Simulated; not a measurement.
Crystal: CsBr.

```xyz
2
Lattice="4.3256 0.0000 0.0000 0.0000 4.3256 0.0000 0.0000 0.0000 4.3256" Properties=species:S:1:pos:R:3 pbc="T T T"
Cs    0.0000    0.0000    0.0000
Br    2.1628    2.1628    2.1628
```

The cell comes from a database or a generator and needn't be the stable form of this composition.

* Program: an electronic-structure code
* Task: relaxation of cell and atoms
* Functional: PBE
* Potentials or basis: all-electron LAPW, scalar-relativistic
* Basis error allowed: 0.001 eV/atom
* k mesh: 6 × 6 × 6
* Occupations: fermi-dirac, width 0.05 eV
* Spin: no spin polarisation

At the start: volume 40.47 Å³/atom.

**Question.** How do energy, volume and symmetry change on relaxing?

**Answer.** Over 4 steps the energy falls by 3.3 meV/atom and the volume is 42.20 Å³/atom (+4.3 %); space group Pm-3m (No. 221, to 0.05 Å).

The path:
| step | energy change (eV) | largest force (eV/Å) | volume (Å³) |
| --- | --- | --- | --- |
| 1 | 0.0000 | 0.0000 | 80.94 |
| 2 | -0.0040 | 0.0000 | 82.25 |
| 3 | -0.0066 | 0.0000 | 84.40 |
| 4 | -0.0066 | 0.0000 | 84.40 |

Final structure:
```
Cs Br
1.0
     4.38638    0.00000    0.00000
     0.00000    4.38638    0.00000
     0.00000    0.00000    4.38638
Cs Br
1 1
Direct
  0.00000 0.00000 0.00000
  0.50000 0.50000 0.50000
```

Run time: the PBE cell relaxation behind this (2 atoms in its input) took 10 s (wall time) on one thread of Arm Neoverse V2, with a peak memory of 0.25 GiB. Launch command: `dft run input.yaml --threads 1 --pin off --max-ram 3072MiB --backend cpu --events-out ev --progress --plain --runs-dir out`. The host was shared, so the time is rough. The program was a development build.
